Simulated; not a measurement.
**NaBH4 — Na-23 NMR of the central transition**

Cell: a Materials Project structure (computed, not necessarily an observed phase), taken as it stands.

Space group P-42_1c (No. 114); a = 4.3191, c = 5.7569 Å.

```
site  Wyckoff  site symmetry       x       y       z
  Na       2a           -4..  0.5000  0.5000  0.5000
   B       2b           -4..  0.5000  0.5000  0.0000
   H       8e              1  0.2695  0.5190  0.8784
```

One atom of each set is listed.

The numbers come from a DFT calculation (PBE, plane waves and PAW, scalar-relativistic, 550 eV cutoff, Γ-centred 7×7×5 k-points, Fermi–Dirac smearing 0.02 eV).

Na-23 has I = 3/2 and Q = 104.0 mb (Pyykkö 2018); at 21.1 T its Larmor frequency is ν₀ = 237.8 MHz. Only the quadrupole interaction is simulated: positions count from each site's isotropic chemical shift, and J coupling is left out, as are shift anisotropy and dipolar coupling, which fast spinning averages.

Simulated pattern of one Na site (fast magic-angle spinning, Gaussian broadening 0.02 kHz):

(offset (kHz), height): (-0.4015, 0), (-0.3921, 1), (-0.3827, 3), (-0.3732, 5), (-0.3638, 5), (-0.3544, 5), (-0.3449, 6), (-0.3355, 6), (-0.3261, 6), (-0.3167, 6), (-0.3072, 6), (-0.2978, 6), (-0.2884, 6), (-0.2789, 7), (-0.2695, 7), (-0.2601, 10), (-0.2506, 28), (-0.2412, 65), (-0.2318, 78), (-0.2223, 63), (-0.2129, 52), (-0.2035, 46), (-0.1940, 43), (-0.1846, 41), (-0.1752, 40), (-0.1657, 39), (-0.1563, 39), (-0.1469, 39), (-0.1375, 40), (-0.1280, 41), (-0.1186, 43), (-0.1092, 45), (-0.0997, 49), (-0.0903, 54), (-0.0809, 64), (-0.0714, 83), (-0.0620, 100), (-0.0526, 72), (-0.0431, 22), (-0.0337, 2)

Task: Which |C_Q| and η does the pattern imply?

Result: The pattern spans 0.330 kHz before broadening and its centre of gravity is at -0.154 kHz, which fixes P_Q; the places of the horns and steps fix η. That gives P_Q = 1.21 MHz, |C_Q| = 1.21 MHz and η = 0.00. The sign of C_Q can't be read from the pattern.

An axis of threefold or higher order runs through Na, so V_zz lies along it and η is zero.

Timing: the run behind this (12 atoms in its input) took 17 s of wall time on one thread of Arm Neoverse V1. Launch command: `dft run input.yaml --threads 1 --pin off --max-ram 2560MiB --backend cpu --events-out ev --progress --plain --runs-dir out`. The host was shared, and the program was a development build.
